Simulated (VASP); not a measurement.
# Ag2O under changes of volume

One of the cells (15.187 Å³/atom); the others are scaled copies at fixed shape and fractional positions:

```xyz
3
Lattice="3.2368 0.0000 0.0000 -1.6184 2.8031 0.0000 0.0000 0.0000 5.0216" Properties=species:S:1:pos:R:3 pbc="T T T"
Ag    0.0000    1.8687    3.5785
Ag    1.6184    0.9344    1.4431
O     0.0000    0.0000    0.0000
```

The cell comes from a database or a generator and needn't be the stable form of this composition.

* Program: VASP 6.6.1
* Functional: PBE
* Potentials or basis: VASP PAW PBE potentials, release 64 (Ag, O)
* Cutoff: 520 eV
* k mesh: 10 × 10 × 6
* Occupations: fermi-dirac, width 0.05 eV
* Spin: no spin polarisation

```tsv
volume (Å³/atom)	energy over the lowest point (meV/atom)	pressure (GPa)	largest force (eV/Å)
13.996	?	?	?
14.294	3.97	3.2	0.161
14.591	0.00	0.8	0.093
15.187	4.13	-3.1	0.030
15.485	11.25	-4.7	0.086
15.783	21.21	-6.2	0.139
```

Problem. What does the run at 13.996 Å³/atom give?

Solution. Energy over the lowest point 12.68 meV/atom; pressure 6.0 GPa; largest force 0.232 eV/Å.

Worked out: A Birch-Murnaghan fit of order 3 (a polynomial in V^(-2/3)) to the other rows has its minimum at 14.72 Å³/atom with B0 = V·E''(V) = 105 GPa and B' = 5.5 at fixed shape and positions, which overstates the stiffness. It gives 12.74 meV/atom at 13.996 Å³/atom, against the run's 12.68, and -dE/dV = 6.1 GPa, against 6.0.

Energies are extrapolated to zero smearing.

Time and hardware: 6 timed runs behind this (PBE equation of state; inputs of 3 atoms) took 27 to 36 s of wall time each (median 34 s), on one MPI rank of AMD EPYC 9R45 (Zen 5). Launch command: `mpirun -np 1 vasp_std > vasp.out`. The hosts were shared, so the times are rough.
